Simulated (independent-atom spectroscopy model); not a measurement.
Simulated without chemical shifts from Dirac-Slater cross sections, dipole angular factors and TPP-2M paths; analyser transmission is flat. The TPP-2M gap parameter is set to 0, which shortens the paths if the solid is an insulator. Listed are full shells bound by more than 14 eV, with kinetic energy above 150 eV and area above 1 % of the strongest (a doublet is listed only if both partners pass the cuts on binding and kinetic energy, and then whole if its stronger partner passes 1 %); Auger lines and the 2s levels of N, O and F are left out, and shallow levels are bands in real solids. Conditions: photon energy 1486.7 eV, 54.7° between source and analyser; density 5.09 g/cm³.

Question: Every element of the compound shows at least one peak. Which elements are present, and in what ratio?

| binding energy (eV) | relative intensity |
| --- | --- |
| 18.7 | 13.9 |
| 54.6 | 25.6 |
| 55.5 | 17.6 |
| 100.0 | 26.1 |
| 103.5 | 13.6 |
| 159.5 | 13.6 |
| 160.7 | 53.6 |
| 166.5 | 27.7 |
| 229.6 | 24.8 |
| 1116.4 | 100.0 |
| 1143.2 | 49.1 |
| 1299.0 | 19.1 |

In this model the signal per atom, relative to the largest, is 1.00 for the peak at 1116.4, 0.358 for the peak at 160.7.

Answer: Ga₂Se₃. Assignments: 18.7 Ga 3d, 54.6 Se 3d5/2, 55.5 Se 3d3/2, 100.0 Ga 3p3/2, 103.5 Ga 3p1/2, 159.5 Ga 3s, 160.7 Se 3p3/2, 166.5 Se 3p1/2, 229.6 Se 3s, 1116.4 Ga 2p3/2, 1143.2 Ga 2p1/2, 1299.0 Ga 2s. Intensity over signal per atom gives Ga 100.0/1.00 ≈ 100, Se 53.6/0.358 ≈ 150, in the ratio 2 : 3.
